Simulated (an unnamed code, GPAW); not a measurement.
This is a calculation of Sn2Ir for GPAW 26.7.0 (ASE script). Atoms were shifted at random by some hundredths of an Å from the given cell, which wasn't relaxed again for these runs. 

run.py

```python
from ase import Atoms
from ase.dft.bandgap import bandgap
from ase.io import write
from ase.units import GPa
from gpaw import GPAW, PW, setup_paths

setup_paths.insert(0, '.')

atoms = Atoms(['Ir', 'Sn', 'Sn'],
              cell=[[0.0, 3.169, 3.169],
                    [3.169, 0.0, 3.169],
                    [3.169, 3.169, 0.0]],
              scaled_positions=[[-0.014334, 0.012736, -0.00451],
                                [0.759285, 0.747692, 0.736203],
                                [0.247168, 0.257544, 0.245943]],
              pbc=True)

calc = GPAW(mode=PW(600),
            xc='PBEsol',
            kpts={'size': (7, 7, 7), 'gamma': True},
            occupations={'name': 'fermi-dirac', 'width': 0.05},
            nbands=36,
            convergence={'density': 1e-05, 'energy': 1e-05},
            maxiter=150,
            txt='gpaw.txt')
atoms.calc = calc
energy = atoms.get_potential_energy()
forces = atoms.get_forces()
stress = atoms.get_stress()
calc.write('gs.gpw')
write('result.traj', atoms)
print(f'Energy: {energy:.6f} eV')
print('Forces (eV/A):')
print(forces.round(4))
print('Stress (GPa):', (stress / GPa).round(3))
print('Fermi level:', round(calc.get_fermi_level(), 4), 'eV')
print(f'Gap: {bandgap(calc)[0]:.4f} eV, direct: {bandgap(calc, direct=True)[0]:.4f} eV')
```

Potentials or basis: PAW data sets generated in the run's folder for this functional, pw.

The run is started by

```bash
$ gpaw-setup -f PBEsol Ir Sn
$ OMP_NUM_THREADS=1 python run.py
```

Problem. What does the same run look like in the unnamed code? Potentials or basis there: all-electron LAPW, scalar-relativistic.

Solution. As run (cutoffs and basis follow the program's own potentials, and thresholds, step limits or extra output files can differ):

File input.yaml:

```yaml
crystal:
  lattice:
    - [0.0, 3.169, 3.169]
    - [3.169, 0.0, 3.169]
    - [3.169, 3.169, 0.0]
  atoms:
    - { symbol: Ir, position: [-0.014334, 0.012736, -0.00451] }
    - { symbol: Sn, position: [0.759285, 0.747692, 0.736203] }
    - { symbol: Sn, position: [0.247168, 0.257544, 0.245943] }
kpoints:
  mp_grid: { grid: [7, 7, 7] }
scf:
  occupations: { method: fermi_dirac, width: 0.05 }
hamiltonian:
  xc: pbesol
  pseudopotentials: { kind: all_electron, lapw: { basis_error: 0.001 } }
output:
  forces: true
  stress: true
  eigenvalues: true
  populations: true
```

Potentials or basis: all-electron LAPW, scalar-relativistic.

The run is started by

```console
$ dft run input.yaml --threads 2 --pin off --max-ram 8192MiB --backend cpu --events-out ev --progress --plain --runs-dir out
```

Both were run:

|  | GPAW | unnamed code |
| --- | --- | --- |
| Pressure | -0.2 GPa | 0.5 GPa |
| Largest force | 0.550 eV/Å | 0.555 eV/Å |

Where the unnamed code's input types no cutoff or centring, it takes its own default and a Γ-centred mesh.

Pressure is positive in compression.

Wall-clock times with 3 atoms in the input: PBEsol single point in the unnamed code, 2.9 min on 2 threads of Arm Neoverse V1. Each time covers all that its run computed. The hosts were shared, so the times are rough. The unnamed code was a development build.
